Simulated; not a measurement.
Relaxed free-standing sheet of SbAs:

```yaml
crystal:
  lattice:
    - [3.82359, 0.00000, 0.00000]
    - [-1.91180, 3.31133, 0.00000]
    - [0.00000, 0.00000, 28.83262]
  periodic: [true, true, false]
  atoms:
    - { symbol: Sb, position: [0.33333, 0.66667, 0.47365] }
    - { symbol: As, position: [0.66667, 0.33333, 0.52635] }
```

Theory: DFT PBE+D3(BJ), scalar-relativistic, plane waves, PAW. Cutoff 420 eV; k points 9×9×1 on the computed 2-atom cell (Γ-centred); Gaussian smearing, width 0.02 eV; no spin polarisation. The sheet is isolated along c (Coulomb cut-off).

```yaml
Band_gap_on_the_sampled_k_points: 1.40 eV
Least_direct_gap: 1.82 eV
Ionisation_potential_from_the_Kohn-Sham_band_edge: 5.21 eV (top face), 4.87 eV (bottom face)
Electron_affinity_from_the_Kohn-Sham_band_edge: 3.81 eV (top face), 3.47 eV (bottom face)
Bader_charges_e: Sb1 0.31, As2 -0.31
```

Path Γ–M–K–Γ, 16 steps a segment, one row in 2; levels in eV from the Fermi level, bands counted among those of the PAW valence electrons:

```csv
k (1/Å),point,band 13,band 14,band 15,band 16,band 17,band 18
0.000,Γ,-1.41,-0.70,-0.70,1.12,2.63,2.63
0.119,,-1.39,-1.20,-0.81,1.51,2.49,2.73
0.237,,-2.10,-1.32,-1.07,1.66,2.63,2.96
0.356,,-2.96,-1.41,-1.26,1.24,3.07,3.19
0.474,,-3.64,-1.73,-1.27,0.85,3.15,3.34
0.593,,-4.03,-2.01,-1.46,0.70,2.86,3.39
0.712,,-4.12,-2.23,-1.80,0.77,2.50,3.39
0.830,,-4.05,-2.36,-2.14,0.94,2.21,3.36
0.949,M,-3.98,-2.40,-2.29,1.03,2.09,3.35
1.017,,-3.99,-2.49,-2.28,1.15,2.10,3.29
1.086,,-4.01,-2.69,-2.27,1.40,2.15,3.13
1.154,,-4.07,-2.91,-2.27,1.54,2.35,2.99
1.223,,-4.20,-3.04,-2.27,1.46,2.65,3.00
1.291,,-4.37,-3.06,-2.29,1.27,2.79,3.27
1.360,,-4.53,-3.00,-2.33,1.08,2.86,3.52
1.428,,-4.65,-2.90,-2.41,0.95,2.93,3.65
1.496,K,-4.69,-2.84,-2.47,0.91,2.96,3.68
1.633,,-4.53,-3.11,-2.22,1.07,2.77,3.70
1.770,,-4.11,-3.50,-1.81,1.46,2.35,3.73
1.907,,-3.76,-3.47,-1.45,1.78,2.17,3.63
2.044,,-3.66,-2.74,-1.25,1.72,2.46,3.51
2.181,,-3.17,-1.97,-1.22,1.80,2.46,3.45
2.318,,-2.33,-1.33,-1.27,2.01,2.23,3.19
2.455,,-1.39,-1.32,-0.85,1.62,2.43,2.78
2.592,Γ,-1.41,-0.70,-0.70,1.12,2.63,2.63
```

Spin-orbit coupling is left out, which matters for the bands of heavy elements.

The PBE+D3(BJ) single point behind this (2 atoms in its input) took 52 s on one thread (processor not recorded). Command: `dft run input.yaml --threads 1 --pin off --max-ram 3072MiB --backend cpu --events-out ev --progress --plain --runs-dir out`. The program was a development build.
